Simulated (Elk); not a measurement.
An Elk run on LiHg with settings drawn from a wide range, so not all are converged; totals and levels move with the basis, and no second program has checked them. The calculation used DFT, LDA (Perdew-Zunger), all-electron APW+lo, Dirac cores, scalar-relativistic bands with second-variational spin-orbit coupling in Elk 11.2.3 with local patches. Elk's input is in atomic units.

Command: `OMP_NUM_THREADS=1 elk`

```
tasks
  0
  110
  115
  195

xctype
  2

rgkmax
  9

gmaxvr
  10

lmaxapw
  6

lmaxo
  6

lmaxi
  4

nrmtscf
  2.5

nempty
  8

epspot
  1e-05

epsengy
  0.0001

maxscl
  60

swidth
  0.001

stype
  3

lradstp
  4

mixtype
  3

hmaxvr
  4

tforce
  .true.

lorbcnd
  .true.

autolinengy
  .true.

spinorb
  .true.

sppath
  './'

avec
  6.12757988916 0.00000000000 0.00000000000
  0.00000000000 6.12757988916 0.00000000000
  0.00000000000 0.00000000000 6.12757988916

atoms
  2
  'Li.in'
  1
  0.000000000000 0.000000000000 0.000000000000   0.000 0.000 0.000
  'Hg.in'
  1
  0.500000000000 0.500000000000 0.500000000000   0.000 0.000 0.000

ngridk
  7 7 7
```

Muffin-tin radii in the species files: Hg 2.24, Li 1.44 bohr.

The cell comes from COD entry 9008816, which wasn't checked; take it as a given geometry. The listed cell was then made from it by scaling, straining or moving an atom.

Task: What does the run give?

Result: It refused before any iteration.
```
Error(init0): requested spin-polarised run with spin-unpolarised
 exchange-correlation functional
```

Time and hardware: the Elk run behind this (2 atoms in its input) lasted 0.03 s of wall time on one thread (processor not recorded).
